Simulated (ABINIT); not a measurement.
SiC (Moissanite 3C), 2 atoms in the cell. The structure is cubic, space group F-43m (No. 216). Conventional cell: a = 4.358 Å, b = 4.358 Å, c = 4.358 Å, α = 90.00°, β = 90.00°, γ = 90.00°. Si (site symmetry -43m) has 4 C at 1.89 Å as nearest neighbours. Around C (site symmetry -43m) lie 4 Si at 1.89 Å. 

- Program: ABINIT 10.8.3 (patched build)
- Task: equation of state
- Functional: LDA
- Potentials or basis: JTH PAW LDA v2.0
- Cutoff: 707 eV
- k mesh: 10 × 10 × 10
- Occupations: fermi-dirac, width 0.05 eV
- Spin: no spin polarisation
- Fine-grid cutoff: 1306.15 eV

Potentials or basis: JTH PAW LDA v2.0.

Run with:

```console
$ abinit run.abi > log 2>&1
```

Hardware: 1 thread of Arm Neoverse V2, on a shared host.

How long does it take, and how much memory?

Wall time 50 s on 1 thread of Arm Neoverse V2 (shared host), peak memory 0.12 GiB. Counts: scf iterations 64, k points 47, bands 8, plane waves 857.
